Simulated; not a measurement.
# Ge (Fd-3m): a series of runs, part 2 of 2

## (4) Single point, LC-wPBE, 21.73 Å³/atom (volume scaled by 0.96)

input.yaml

```yaml
crystal:
  lattice:
    - [0.0, 2.7906767997, 2.7906767997]
    - [2.7906767997, 0.0, 2.7906767997]
    - [2.7906767997, 2.7906767997, 0.0]
  atoms:
    - { symbol: Ge, position: [0.75, 0.75, 0.75] }
    - { symbol: Ge, position: [0.5, 0.5, 0.5] }
hamiltonian:
  xc: lc_wpbe
  pseudopotentials: { kind: paw }
kpoints:
  mp_grid: { grid: [4, 4, 4] }
scf:
  occupations: { method: fermi_dirac, width: 0.05 }
output:
  forces: true
  stress: true
  eigenvalues: true
```

Run with:

```bash
$ dft run input.yaml --threads 2 --pin off --max-ram 5632MiB --backend cpu --events-out ev --progress --plain --runs-dir out
```

It took 41 s on 2 threads of AMD EPYC (Zen 3), shared host; peak memory 0.62 GiB.

The run converged. Its results:

| Property | Result |
| --- | --- |
| Free energy | -8591.4648 eV |
| Pressure | -0.5 GPa |
| Band gap on the k mesh | 5.36 eV, indirect (least direct gap 5.98 eV) |

Caveat: the k mesh is coarse (spacing up to 0.49 Å⁻¹), so the values aren't converged, least of all with exact exchange; the PAW data sets come from PBE, with cores solved anew for the run's functional, which leaves a small shift of forces and pressure; the thresholds are loose for stress.

## (5) Single point, LC-wPBE, 22.19 Å³/atom (volume scaled by 0.98)

input.yaml: that of step 4 with these lines changed.

```diff
@@ -2,5 +2,5 @@
   lattice:
-    - [0.0, 2.7906767997, 2.7906767997]
-    - [2.7906767997, 0.0, 2.7906767997]
-    - [2.7906767997, 2.7906767997, 0.0]
+    - [0.0, 2.8099234548, 2.8099234548]
+    - [2.8099234548, 0.0, 2.8099234548]
+    - [2.8099234548, 2.8099234548, 0.0]
   atoms:
```

Run with:

```bash
$ dft run input.yaml --threads 2 --pin off --max-ram 5632MiB --backend cpu --events-out ev --progress --plain --runs-dir out
```

Wall time 39 s (2 threads of AMD EPYC (Zen 3), shared host); peak memory 0.63 GiB.

The run converged. Its results:

| Quantity | Value |
| --- | --- |
| Free energy | -8591.4568 eV |
| Pressure | -2.4 GPa |
| Band gap on the k mesh | 5.26 eV, indirect (least direct gap 5.72 eV) |

Caveat: the k mesh is coarse (spacing up to 0.48 Å⁻¹), so the values aren't converged, least of all with exact exchange; the PAW data sets come from PBE, with cores solved anew for the run's functional, which leaves a small shift of forces and pressure; the thresholds are loose for stress.

## (6) Single point, LC-wPBE, 22.64 Å³/atom

input.yaml: that of step 5 with these lines changed.

```diff
@@ -2,5 +2,5 @@
   lattice:
-    - [0.0, 2.8099234548, 2.8099234548]
-    - [2.8099234548, 0.0, 2.8099234548]
-    - [2.8099234548, 2.8099234548, 0.0]
+    - [0.0, 2.82891, 2.82891]
+    - [2.82891, 0.0, 2.82891]
+    - [2.82891, 2.82891, 0.0]
   atoms:
```

Potentials or basis: built-in PAW.

Run with:

```bash
$ dft run input.yaml --threads 2 --pin off --max-ram 5632MiB --backend cpu --events-out ev --progress --plain --runs-dir out
```

Run time: 41 s. Hardware: 2 threads of AMD EPYC (Zen 3), shared host; peak memory 0.63 GiB.

The run converged. Its results:

```yaml
Free_energy: -8591.4386 eV
Pressure: -4.1 GPa
Band_gap_on_the_k_mesh: 5.16 eV, indirect (least direct gap 5.47 eV)
```

Caveat: the k mesh is coarse (spacing up to 0.48 Å⁻¹), so the values aren't converged, least of all with exact exchange; the PAW data sets come from PBE, with cores solved anew for the run's functional, which leaves a small shift of forces and pressure; the thresholds are loose for stress.

## (7) Single point, LC-wPBE, 23.09 Å³/atom (volume scaled by 1.02)

input.yaml: that of step 6 with these lines changed.

```diff
@@ -2,5 +2,5 @@
   lattice:
-    - [0.0, 2.82891, 2.82891]
-    - [2.82891, 0.0, 2.82891]
-    - [2.82891, 2.82891, 0.0]
+    - [0.0, 2.8476450493, 2.8476450493]
+    - [2.8476450493, 0.0, 2.8476450493]
+    - [2.8476450493, 2.8476450493, 0.0]
   atoms:
```

Run with:

```bash
$ dft run input.yaml --threads 2 --pin off --max-ram 5632MiB --backend cpu --events-out ev --progress --plain --runs-dir out
```

Wall time 43 s (2 threads of AMD EPYC (Zen 3), shared host); peak memory 0.64 GiB.

The run converged. Its results:

- Free energy: -8591.4113 eV
- Pressure: -5.6 GPa
- Band gap on the k mesh: 5.07 eV, indirect (least direct gap 5.22 eV)

Caveat: the k mesh is coarse (spacing up to 0.48 Å⁻¹), so the values aren't converged, least of all with exact exchange; the PAW data sets come from PBE, with cores solved anew for the run's functional, which leaves a small shift of forces and pressure; the thresholds are loose for stress.

## (8) Single point, LC-wPBE, 23.54 Å³/atom (volume scaled by 1.04)

input.yaml: that of step 7 with these lines changed.

```diff
@@ -2,5 +2,5 @@
   lattice:
-    - [0.0, 2.8476450493, 2.8476450493]
-    - [2.8476450493, 0.0, 2.8476450493]
-    - [2.8476450493, 2.8476450493, 0.0]
+    - [0.0, 2.8661367691, 2.8661367691]
+    - [2.8661367691, 0.0, 2.8661367691]
+    - [2.8661367691, 2.8661367691, 0.0]
   atoms:
```

Run with:

```bash
$ dft run input.yaml --threads 2 --pin off --max-ram 5632MiB --backend cpu --events-out ev --progress --plain --runs-dir out
```

Wall time 40 s (2 threads of AMD EPYC (Zen 3), shared host); peak memory 0.64 GiB.

It converged, with:

```
Free energy            : -8591.3760 eV
Pressure               : -6.9 GPa
Band gap on the k mesh : 4.97 eV, indirect (least direct gap 4.98 eV)
```

Caveat: the k mesh is coarse (spacing up to 0.47 Å⁻¹), so the values aren't converged, least of all with exact exchange; the PAW data sets come from PBE, with cores solved anew for the run's functional, which leaves a small shift of forces and pressure; the thresholds are loose for stress.

## (9) Single point, LC-wPBE, 24.00 Å³/atom (volume scaled by 1.06)

input.yaml: that of step 8 with these lines changed.

```diff
@@ -2,5 +2,5 @@
   lattice:
-    - [0.0, 2.8661367691, 2.8661367691]
-    - [2.8661367691, 0.0, 2.8661367691]
-    - [2.8661367691, 2.8661367691, 0.0]
+    - [0.0, 2.8843929095, 2.8843929095]
+    - [2.8843929095, 0.0, 2.8843929095]
+    - [2.8843929095, 2.8843929095, 0.0]
   atoms:
```

Potentials or basis: built-in PAW.

Run with:

```bash
$ dft run input.yaml --threads 2 --pin off --max-ram 5632MiB --backend cpu --events-out ev --progress --plain --runs-dir out
```

Wall time 42 s (2 threads of AMD EPYC (Zen 3), shared host); peak memory 0.65 GiB.

It converged, with:

| Quantity | Value |
| --- | --- |
| Free energy | -8591.3333 eV |
| Pressure | -8.1 GPa |
| Band gap on the k mesh | 4.74 eV, direct |

Caveat: the k mesh is coarse (spacing up to 0.47 Å⁻¹), so the values aren't converged, least of all with exact exchange; the PAW data sets come from PBE, with cores solved anew for the run's functional, which leaves a small shift of forces and pressure; the thresholds are loose for stress.

## (10) Equation of state, LC-wPBE

Potentials or basis: built-in PAW.

No new run: the results of the series are fitted here.

Results:

- Equilibrium volume: 21.63 Å³/atom
- Bulk modulus: 98 GPa
- Pressure derivative of the bulk modulus: 4.3

Energy against volume, from the lowest point:
```
volume (Å³/atom)  energy (meV/atom)
          21.281               1.61
          21.733               0.00
          22.186               4.03
          22.639              13.10
          23.092              26.76
          23.545              44.44
          23.997              65.75
```

Caveat: the k mesh is coarse (spacing up to 0.48 Å⁻¹), so the values aren't converged, least of all with exact exchange; the PAW data sets were made with another functional, which shifts forces and pressure a little.

## (11) Against experiment

Step 2. Against the measured gap of Ge, 0.666 eV (indirect; 293 K; “Electronic and optical properties of SixGe1-x-ySny alloys lattice-matched to Ge”, 2021, arxiv:2109.02782), the calculated 0.00 eV is off by -0.67 eV. 3 values of this kind are on record (0.666 to 0.807 eV); this one was drawn at random among those near their median. Spin-orbit coupling on Ge is left out. The value is that of LDA on a finite k mesh, which can miss the band edges, without temperature or zero-point motion. Semilocal functionals fall short of measured gaps as a rule.
